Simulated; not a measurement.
**Single run: Ca2CuCl2O2**

Run with:

```bash
dft run input.yaml --threads 1 --pin off --max-ram 2560MiB --backend cpu --events-out ev --progress --plain --runs-dir out
```

input.yaml:

```yaml
crystal:
  lattice:
    - [0.0, 3.885799, 0.0]
    - [3.885799, 0.0, 0.0]
    - [1.942899, 1.942899, -7.525845]
  atoms:
    - { symbol: Cu, position: [0.0, 0.0, 0.0] }
    - { symbol: O, position: [0.5, 0.0, 0.0] }
    - { symbol: O, position: [0.0, 0.5, 0.0] }
    - { symbol: Ca, position: [0.3957, 0.3957, 0.2086] }
    - { symbol: Ca, position: [0.6043, 0.6043, 0.7914] }
    - { symbol: Cl, position: [0.1826, 0.1826, 0.6348] }
    - { symbol: Cl, position: [0.8174, 0.8174, 0.3652] }
kpoints:
  mp_grid: { grid: [5, 5, 5], shift: [0, 0, 0] }
magnetization:
  spin_polarized: true
  spin_orbit: true
scf:
  occupations: { method: gaussian, width: 0.0219 }
  max_iter: 100
hamiltonian:
  pseudopotentials: { kind: nc }
  xc: pbe
basis:
  ecutwfc: 420
output:
  forces: true
  stress: true
  eigenvalues: true
```

Origin of the cell: a database entry, scaled a little.

Output:

```
Error: 2 input errors — fix all and re-run
  1. inconsistent input (magnetization.spin_orbit, magnetization.noncollinear): true requires noncollinear: true — spin–orbit coupling acts on 2-spinor wavefunctions; set both flags
  2. inconsistent input (magnetization.spin_orbit, hamiltonian.pseudopotentials.kind): true requires a fully-relativistic hamiltonian.pseudopotentials.kind (nc_fr or paw_fr), or kind: all_electron without datasets and paw, which then solves Dirac's equation on LAPW. paw_fr resolves this project's PAW files (source: dft) by j as it reads them
```

What went wrong?

It holds spin-orbit coupling on scalar files: `magnetization` typed as { spin_polarized: true, spin_orbit: true }; `hamiltonian.pseudopotentials` typed as { kind: nc }. The input was rejected before any iteration.

Time and hardware: the run behind this (7 atoms in its input) lasted 0.03 s of wall time on one thread of Intel Xeon 6975P-C (Granite Rapids). The host was shared, and the program was a development build.
